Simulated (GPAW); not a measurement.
# SiO2 (P4_2/mnm) in GPAW: a series of runs, part 3 of 4

GPAW 26.7.0. The steps go on from the part before.

### 4 Relaxation of cell and atoms, PBEsol, target pressure 5 GPa, at which the enthalpy is minimised

run.py

```python
from ase import Atoms
from ase.filters import FrechetCellFilter
from ase.io import write
from ase.optimize import BFGS
from ase.units import GPa
from gpaw import GPAW, PW, setup_paths

setup_paths.insert(0, '.')

atoms = Atoms(['Si', 'Si', 'O', 'O', 'O', 'O'],
              cell=[[4.233169, 0.0, 0.0],
                    [0.0, 4.233169, 0.0],
                    [0.0, 0.0, 2.693495]],
              scaled_positions=[[0.0, 0.0, 0.0],
                                [0.5, 0.5, 0.5],
                                [0.806839, 0.193161, 0.5],
                                [0.306839, 0.306839, 0.0],
                                [0.193161, 0.806839, 0.5],
                                [0.693161, 0.693161, 0.0]],
              pbc=True)

calc = GPAW(mode=PW(800),
            xc='PBEsol',
            kpts={'size': (4, 4, 7), 'gamma': True},
            occupations={'name': 'fermi-dirac', 'width': 0.05},
            nbands=30,
            convergence={'density': 1e-05, 'forces': 0.0001},
            maxiter=150,
            txt='gpaw.txt')
atoms.calc = calc
opt = BFGS(FrechetCellFilter(atoms, scalar_pressure=5 * GPa), trajectory='relax.traj', logfile='-')
done = opt.run(fmax=0.02, steps=60)
calc.write('gs.gpw')
write('result.traj', atoms)
print('Converged:', done)
print('Cell:', atoms.cell.cellpar().round(4))
print('Volume:', round(atoms.get_volume(), 4))
print(atoms.get_scaled_positions().round(5))
```

Potentials or basis: PAW data sets generated in the run's folder for this functional, pw.

Started as:

```sh
$ gpaw-setup -f PBEsol O Si
$ OMP_NUM_THREADS=1 python run.py
```

gpaw.txt:

```text
__  _  _
 | _ |_)|_||  |
 |__||  | ||/\| - 26.7.0

Input parameters:
  mode=PW(ecut=800.0),
  convergence={'density': 1e-05, 'forces': 0.0001},
  kpts=MonkhorstPack(size=(4, 4, 7), gamma=True),
  maxiter=150,
  nbands=30,
  occupations=Occupations(name='fermi-dirac', width=0.05),
  xc=XC(name='PBEsol')

Diagonalizing LCAO Hamiltonian
Converting LCAO to pw mode
    .---------.
   /|         |
  / |O        |
 *  .--Si-----.
 | /      O  /
 |/  O      /
 Si--------*

Atoms  # Å, Bohr magnetons
|   | symbol |        x |        y |        z |    initial magnetic moments |
|---|--------|----------|----------|----------|-----------------------------|
| 0 |     Si | 0.000000 | 0.000000 | 0.000000 | ( 0.0000,  0.0000,  0.0000) |
| 1 |     Si | 2.116585 | 2.116585 | 1.346747 | ( 0.0000,  0.0000,  0.0000) |
| 2 |      O | 3.415486 | 0.817683 | 1.346747 | ( 0.0000,  0.0000,  0.0000) |
| 3 |      O | 1.298901 | 1.298901 | 0.000000 | ( 0.0000,  0.0000,  0.0000) |
| 4 |      O | 0.817683 | 3.415486 | 1.346747 | ( 0.0000,  0.0000,  0.0000) |
| 5 |      O | 2.934268 | 2.934268 | 0.000000 | ( 0.0000,  0.0000,  0.0000) |

Unit cell  # Å
| periodic |        x |        y |        z |  lengths |    angles |
|----------|----------|----------|----------|----------|-----------|
|      yes | 4.233169 | 0.000000 | 0.000000 | 4.233169 | 90.000000 |
|      yes | 0.000000 | 4.233169 | 0.000000 | 4.233169 | 90.000000 |
|      yes | 0.000000 | 0.000000 | 2.693495 | 2.693495 | 90.000000 |

Number of symmetries: 8
Symmetry operations  # r_c * U_cc + t_c -> r_c
|   | kind |            matrix            |
|---|------|------------------------------|
| 0 |  E   |  1, 0, 0,  0, 1, 0,  0, 0, 1 |
| 1 |  σ   |  1, 0, 0,  0, 1, 0,  0, 0,-1 |
| 2 |  σ   |  0, 1, 0,  1, 0, 0,  0, 0, 1 |
| 3 |  C2  |  0, 1, 0,  1, 0, 0,  0, 0,-1 |
| 4 |  σ   |  0,-1, 0, -1, 0, 0,  0, 0, 1 |
| 5 |  C2  |  0,-1, 0, -1, 0, 0,  0, 0,-1 |
| 6 |  C2  | -1, 0, 0,  0,-1, 0,  0, 0, 1 |
| 7 |  i   | -1, 0, 0,  0,-1, 0,  0, 0,-1 |
[... 191 lines left out ...]
Gap: 5.016 eV
Transition (v -> c):
  (s=0, k=0, n=15, [0.00, 0.00, 0.00]) -> (s=0, k=0, n=16, [0.00, 0.00, 0.00])
No difference between direct/indirect transitions

Stress tensor  # eV/Ang^3
|        x |        y |        z |
|----------|----------|----------|
| 0.019489 | 0.000000 | 0.000000 |
| 0.000000 | 0.019489 | 0.000000 |
| 0.000000 | 0.000000 | 0.013720 |

Forces  # eV/Ang
|        x |        y |       z |
|----------|----------|---------|
| -0.00000 |  0.00000 | 0.00000 |  # Si   0
|  0.00000 |  0.00000 | 0.00000 |  # Si   1
| -0.04221 |  0.04221 | 0.00000 |  # O    2
| -0.04221 | -0.04221 | 0.00000 |  # O    3
|  0.04221 | -0.04221 | 0.00000 |  # O    4
|  0.04221 |  0.04221 | 0.00000 |  # O    5

Interpolating wave functions to new cell

           O
              Si
                O
           O
       Si

Atoms  # Å, Bohr magnetons
|   | symbol |         x |        y |        z |    initial magnetic moments |
|---|--------|-----------|----------|----------|-----------------------------|
| 0 |     Si | -0.000000 | 0.000000 | 0.000000 | ( 0.0000,  0.0000,  0.0000) |
| 1 |     Si |  2.114530 | 2.114530 | 1.345589 | ( 0.0000,  0.0000,  0.0000) |
| 2 |      O |  3.411569 | 0.817492 | 1.345589 | ( 0.0000,  0.0000,  0.0000) |
| 3 |      O |  1.297038 | 1.297038 | 0.000000 | ( 0.0000,  0.0000,  0.0000) |
| 4 |      O |  0.817492 | 3.411569 | 1.345589 | ( 0.0000,  0.0000,  0.0000) |
| 5 |      O |  2.932022 | 2.932022 | 0.000000 | ( 0.0000,  0.0000,  0.0000) |

Unit cell  # Å
| periodic |         x |         y |        z |  lengths |    angles |
|----------|-----------|-----------|----------|----------|-----------|
|      yes |  4.229061 | -0.000000 | 0.000000 | 4.229061 | 90.000000 |
|      yes | -0.000000 |  4.229061 | 0.000000 | 4.229061 | 90.000000 |
|      yes |  0.000000 |  0.000000 | 2.691178 | 2.691178 | 90.000000 |

Number of symmetries: 8
Symmetry operations  # r_c * U_cc + t_c -> r_c
|   | kind |            matrix            |
|---|------|------------------------------|
| 0 |  E   |  1, 0, 0,  0, 1, 0,  0, 0, 1 |
| 1 |  σ   |  1, 0, 0,  0, 1, 0,  0, 0,-1 |
| 2 |  σ   |  0, 1, 0,  1, 0, 0,  0, 0, 1 |
| 3 |  C2  |  0, 1, 0,  1, 0, 0,  0, 0,-1 |
| 4 |  σ   |  0,-1, 0, -1, 0, 0,  0, 0, 1 |
| 5 |  C2  |  0,-1, 0, -1, 0, 0,  0, 0,-1 |
| 6 |  C2  | -1, 0, 0,  0,-1, 0,  0, 0, 1 |
| 7 |  i   | -1, 0, 0,  0,-1, 0,  0, 0,-1 |
[... 188 lines left out ...]
Gap: 5.058 eV
Transition (v -> c):
  (s=0, k=0, n=15, [0.00, 0.00, 0.00]) -> (s=0, k=0, n=16, [0.00, 0.00, 0.00])
No difference between direct/indirect transitions

Stress tensor  # eV/Ang^3
|         x |         y |        z |
|-----------|-----------|----------|
|  0.015215 | -0.000000 | 0.000000 |
| -0.000000 |  0.015215 | 0.000000 |
|  0.000000 |  0.000000 | 0.007783 |

Forces  # eV/Ang
|        x |        y |       z |
|----------|----------|---------|
|  0.00000 |  0.00000 | 0.00000 |  # Si   0
| -0.00000 |  0.00000 | 0.00000 |  # Si   1
| -0.03789 |  0.03789 | 0.00000 |  # O    2
| -0.03789 | -0.03789 | 0.00000 |  # O    3
|  0.03789 | -0.03789 | 0.00000 |  # O    4
|  0.03789 |  0.03789 | 0.00000 |  # O    5
[... 9 lines left out ...]
Atoms  # Å, Bohr magnetons
|   | symbol |         x |         y |         z |    initial magnetic moments |
|---|--------|-----------|-----------|-----------|-----------------------------|
| 0 |     Si | -0.000000 | -0.000000 | -0.000000 | ( 0.0000,  0.0000,  0.0000) |
| 1 |     Si |  2.095850 |  2.095850 |  1.335595 | ( 0.0000,  0.0000,  0.0000) |
| 2 |      O |  3.376070 |  0.815630 |  1.335595 | ( 0.0000,  0.0000,  0.0000) |
| 3 |      O |  1.280220 |  1.280220 |  0.000000 | ( 0.0000,  0.0000,  0.0000) |
| 4 |      O |  0.815630 |  3.376070 |  1.335595 | ( 0.0000,  0.0000,  0.0000) |
| 5 |      O |  2.911479 |  2.911479 | -0.000000 | ( 0.0000,  0.0000,  0.0000) |

Unit cell  # Å
| periodic |         x |         y |        z |  lengths |    angles |
|----------|-----------|-----------|----------|----------|-----------|
|      yes |  4.191700 |  0.000000 | 0.000000 | 4.191700 | 90.000000 |
|      yes |  0.000000 |  4.191700 | 0.000000 | 4.191700 | 90.000000 |
|      yes | -0.000000 | -0.000000 | 2.671190 | 2.671190 | 90.000000 |

Number of symmetries: 8
Symmetry operations  # r_c * U_cc + t_c -> r_c
|   | kind |            matrix            |
|---|------|------------------------------|
| 0 |  E   |  1, 0, 0,  0, 1, 0,  0, 0, 1 |
| 1 |  σ   |  1, 0, 0,  0, 1, 0,  0, 0,-1 |
| 2 |  σ   |  0, 1, 0,  1, 0, 0,  0, 0, 1 |
| 3 |  C2  |  0, 1, 0,  1, 0, 0,  0, 0,-1 |
| 4 |  σ   |  0,-1, 0, -1, 0, 0,  0, 0, 1 |
| 5 |  C2  |  0,-1, 0, -1, 0, 0,  0, 0,-1 |
| 6 |  C2  | -1, 0, 0,  0,-1, 0,  0, 0, 1 |
| 7 |  i   | -1, 0, 0,  0,-1, 0,  0, 0,-1 |
[... 381 lines left out ...]
SCF iterations
|iter     | |      energy | eigst |  dens |force |
|---------|-|-------------|-------|-------|------|
|iter:   1| |  -49.486065 | -3.66 |       |      |
|iter:   2| |  -49.486042 | -6.74 | -2.91 |      |
|iter:   3| |  -49.486012c| -5.13 | -2.95 |      |
|iter:   4| |  -49.486033c| -6.86 | -3.59 |      |
|iter:   5| |  -49.486037c| -8.03c| -4.02 |      |
|iter:   6| |  -49.486038c| -7.54c| -4.40 |      |
|iter:   7| |  -49.486038c| -8.89c| -5.80c|      |
|iter:   8| |  -49.486038c| -9.89c| -6.23c|-4.21c|

Converged in 8 steps
Energy contributions relative to reference atoms: (reference = -23879.261166)

Energy contributions:
  Kinetic:          49.025921
  Coulomb:         -42.316146
  Zero:              0.825514
  External:          0.000000
  Xc:              -57.021328
  Entropy:           0.000000
  Spinorbit:         0.000000
  ----------------------------
  Free energy:     -49.486038
  Extrapolated:    -49.486038
[... 467 lines left out ...]
SCF iterations
|iter     | |      energy | eigst |  dens |force |
|---------|-|-------------|-------|-------|------|
|iter:   1| |  -49.489766 | -2.99 |       |      |
|iter:   2| |  -49.489736 | -5.85 | -2.73 |      |
|iter:   3| |  -49.489517c| -5.15 | -2.75 |      |
|iter:   4| |  -49.489517c| -6.30 | -3.35 |      |
|iter:   5| |  -49.489518c| -7.80c| -4.09 |      |
|iter:   6| |  -49.489518c| -7.56c| -4.53 |      |
|iter:   7| |  -49.489518c| -8.47c| -5.02c|      |
|iter:   8| |  -49.489518c| -9.71c| -6.02c|-5.13c|

Converged in 8 steps
Energy contributions relative to reference atoms: (reference = -23879.261166)

Energy contributions:
  Kinetic:          48.453023
  Coulomb:         -41.870850
  Zero:              0.826320
  External:          0.000000
  Xc:              -56.898010
  Entropy:          -0.000000
  Spinorbit:         0.000000
  ----------------------------
  Free energy:     -49.489518
  Extrapolated:    -49.489518
[... 534 lines left out ...]
Forces  # eV/Ang
|        x |        y |       z |
|----------|----------|---------|
|  0.00000 |  0.00000 | 0.00000 |  # Si   0
|  0.00000 |  0.00000 | 0.00000 |  # Si   1
| -0.00728 |  0.00728 | 0.00000 |  # O    2
| -0.00728 | -0.00728 | 0.00000 |  # O    3
|  0.00728 | -0.00728 | 0.00000 |  # O    4
|  0.00728 |  0.00728 | 0.00000 |  # O    5

# Writing to gs.gpw (mode='')
```

What came out:

| Property | Result |
| --- | --- |
| Free energy | -49.4867 eV |
| Relaxed volume | 7.82 Å³/atom |
| Relaxed cell | a = 4.181 Å, b = 4.181 Å, c = 2.684 Å, α = 90.00°, β = 90.00°, γ = 90.00° |
| Space group after relaxing (to 0.05 Å) | P4_2/mnm (No. 136) |
| Energy change on relaxing (the enthalpy is what falls) | +1.3 meV/atom |
| Ionic steps | 8 |
| Pressure after relaxing | 5.0 GPa |
| Largest force after relaxing | 0.010 eV/Å |
| Band gap on the k mesh | 5.42 eV, direct |

Forces on the atoms (eV/Å):
```
Si   0.000  0.000  0.000
Si   0.000  0.000  0.000
O   -0.007  0.007  0.000
O   -0.007 -0.007  0.000
O    0.007 -0.007  0.000
O    0.007  0.007  0.000
```

Stress tensor (GPa, compression positive):
```
5.03 0.00 0.00
0.00 5.03 0.00
0.00 0.00 4.94
```

Step by step:
```
step  energy change (eV)  largest force (eV/Å)  pressure (GPa)  volume (Å³)
   1              0.0000                0.0597           -2.81        48.27
   2             -0.0021                0.0536           -2.04        48.13
   3              0.0100                0.0105            5.35        46.93
   4              0.0086                0.0028            5.09        46.97
   5              0.0055                0.0223            4.60        47.04
   6              0.0051                0.0349            4.54        47.03
   7              0.0067                0.0257            4.81        46.97
   8              0.0079                0.0103            5.00        46.93
```

Final structure:
```yaml
crystal:
  lattice:
    - [4.18130, 0.00000, 0.00000]
    - [0.00000, 4.18130, 0.00000]
    - [0.00000, 0.00000, 2.68425]
  atoms:
    - { symbol: Si, position: [0.00000, 0.00000, 0.00000] }
    - { symbol: Si, position: [0.50000, 0.50000, 0.50000] }
    - { symbol: O, position: [0.80535, 0.19465, 0.50000] }
    - { symbol: O, position: [0.30535, 0.30535, 0.00000] }
    - { symbol: O, position: [0.19465, 0.80535, 0.50000] }
    - { symbol: O, position: [0.69465, 0.69465, 0.00000] }
```

Caveat: the real-space grid changes only in steps as the cell moves.

### 5 Relaxation of cell and atoms, PBEsol, target pressure 10 GPa, at which the enthalpy is minimised

Changes to run.py since step 4:

```diff
@@ -30,3 +30,3 @@
 atoms.calc = calc
-opt = BFGS(FrechetCellFilter(atoms, scalar_pressure=5 * GPa), trajectory='relax.traj', logfile='-')
+opt = BFGS(FrechetCellFilter(atoms, scalar_pressure=10 * GPa), trajectory='relax.traj', logfile='-')
 done = opt.run(fmax=0.02, steps=60)
```

Potentials or basis: PAW data sets generated in the run's folder for this functional, pw.

Started as:

```sh
$ gpaw-setup -f PBEsol O Si
$ OMP_NUM_THREADS=1 python run.py
```

gpaw.txt:

```text
__  _  _
 | _ |_)|_||  |
 |__||  | ||/\| - 26.7.0

Input parameters:
  mode=PW(ecut=800.0),
  convergence={'density': 1e-05, 'forces': 0.0001},
  kpts=MonkhorstPack(size=(4, 4, 7), gamma=True),
  maxiter=150,
  nbands=30,
  occupations=Occupations(name='fermi-dirac', width=0.05),
  xc=XC(name='PBEsol')

Diagonalizing LCAO Hamiltonian
Converting LCAO to pw mode
    .---------.
   /|         |
  / |O        |
 *  .--Si-----.
 | /      O  /
 |/  O      /
 Si--------*

Atoms  # Å, Bohr magnetons
|   | symbol |        x |        y |        z |    initial magnetic moments |
[... 1729 lines left out ...]
       Si

Atoms  # Å, Bohr magnetons
|   | symbol |         x |         y |        z |    initial magnetic moments |
|---|--------|-----------|-----------|----------|-----------------------------|
| 0 |     Si | -0.000000 | -0.000000 | 0.000000 | ( 0.0000,  0.0000,  0.0000) |
| 1 |     Si |  2.078455 |  2.078455 | 1.337590 | ( 0.0000,  0.0000,  0.0000) |
| 2 |      O |  3.344443 |  0.812467 | 1.337590 | ( 0.0000,  0.0000,  0.0000) |
| 3 |      O |  1.265988 |  1.265988 | 0.000000 | ( 0.0000,  0.0000,  0.0000) |
| 4 |      O |  0.812467 |  3.344443 | 1.337590 | ( 0.0000,  0.0000,  0.0000) |
| 5 |      O |  2.890922 |  2.890922 | 0.000000 | ( 0.0000,  0.0000,  0.0000) |

Unit cell  # Å
| periodic |        x |         y |         z |  lengths |    angles |
|----------|----------|-----------|-----------|----------|-----------|
|      yes | 4.156910 |  0.000000 | -0.000000 | 4.156910 | 90.000000 |
|      yes | 0.000000 |  4.156910 |  0.000000 | 4.156910 | 90.000000 |
|      yes | 0.000000 | -0.000000 |  2.675179 | 2.675179 | 90.000000 |

Number of symmetries: 8
Symmetry operations  # r_c * U_cc + t_c -> r_c
|   | kind |            matrix            |
|---|------|------------------------------|
| 0 |  E   |  1, 0, 0,  0, 1, 0,  0, 0, 1 |
| 1 |  σ   |  1, 0, 0,  0, 1, 0,  0, 0,-1 |
| 2 |  σ   |  0, 1, 0,  1, 0, 0,  0, 0, 1 |
| 3 |  C2  |  0, 1, 0,  1, 0, 0,  0, 0,-1 |
| 4 |  σ   |  0,-1, 0, -1, 0, 0,  0, 0, 1 |
| 5 |  C2  |  0,-1, 0, -1, 0, 0,  0, 0,-1 |
| 6 |  C2  | -1, 0, 0,  0,-1, 0,  0, 0, 1 |
| 7 |  i   | -1, 0, 0,  0,-1, 0,  0, 0,-1 |
[... 447 lines left out ...]
Forces  # eV/Ang
|        x |        y |        z |
|----------|----------|----------|
| -0.00000 |  0.00000 |  0.00000 |  # Si   0
|  0.00000 | -0.00000 |  0.00000 |  # Si   1
|  0.00789 | -0.00789 | -0.00000 |  # O    2
|  0.00789 |  0.00789 |  0.00000 |  # O    3
| -0.00789 |  0.00789 |  0.00000 |  # O    4
| -0.00789 | -0.00789 | -0.00000 |  # O    5

# Writing to gs.gpw (mode='')
```

stdout:

```text
Step          Energy          fmax
BFGS:    0      -46.482027        0.658875
BFGS:    1      -46.498719        0.596341
BFGS:    2      -46.563325        0.191290
BFGS:    3      -46.564172        0.146799
BFGS:    4      -46.565355        0.089099
BFGS:    5      -46.566618        0.079823
BFGS:    6      -46.567563        0.075812
BFGS:    7      -46.567941        0.044909
BFGS:    8      -46.568060        0.010958
Converged: True
Cell: [ 4.1557  4.1557  2.6754 90.     90.     90.    ]
Volume: 46.2039
[[0.     0.     0.    ]
 [0.5    0.5    0.5   ]
 [0.8047 0.1953 0.5   ]
 [0.3047 0.3047 0.    ]
 [0.1953 0.8047 0.5   ]
 [0.6953 0.6953 0.    ]]
```

What came out:

| Item | Value |
| --- | --- |
| Free energy | -49.4519 eV |
| Relaxed volume | 7.70 Å³/atom |
| Relaxed cell | a = 4.156 Å, b = 4.156 Å, c = 2.675 Å, α = 90.00°, β = 90.00°, γ = 90.00° |
| Space group after relaxing (to 0.05 Å) | P4_2/mnm (No. 136) |
| Energy change on relaxing (the enthalpy is what falls) | +7.1 meV/atom |
| Ionic steps | 9 |
| Pressure after relaxing | 10.0 GPa |
| Largest force after relaxing | 0.011 eV/Å |
| Band gap on the k mesh | 5.66 eV, direct |

Forces on the atoms (eV/Å):
```
Si   0.000  0.000  0.000
Si   0.000  0.000  0.000
O    0.008 -0.008  0.000
O    0.008  0.008  0.000
O   -0.008  0.008  0.000
O   -0.008 -0.008  0.000
```

Step by step:
| step | energy change (eV) | largest force (eV/Å) | pressure (GPa) | volume (Å³) |
| --- | --- | --- | --- | --- |
| 1 | 0.0000 | 0.0597 | -2.81 | 48.27 |
| 2 | -0.0029 | 0.0663 | -1.49 | 48.05 |
| 3 | 0.0488 | 0.0509 | 10.89 | 46.18 |
| 4 | 0.0427 | 0.0292 | 10.18 | 46.27 |
| 5 | 0.0374 | 0.0181 | 9.47 | 46.33 |
| 6 | 0.0356 | 0.0648 | 9.14 | 46.34 |
| 7 | 0.0379 | 0.0771 | 9.33 | 46.29 |
| 8 | 0.0414 | 0.0457 | 9.76 | 46.23 |
| 9 | 0.0427 | 0.0112 | 10.00 | 46.20 |

Final structure:
```
Si O
1.0
     4.15573    0.00000    0.00000
     0.00000    4.15573    0.00000
     0.00000    0.00000    2.67537
Si O
2 4
Direct
  0.00000 0.00000 0.00000
  0.50000 0.50000 0.50000
  0.80470 0.19530 0.50000
  0.30470 0.30470 0.00000
  0.19530 0.80470 0.50000
  0.69530 0.69530 0.00000
```

Caveat: the real-space grid changes only in steps as the cell moves.

(Continued in part 4 of 4.)
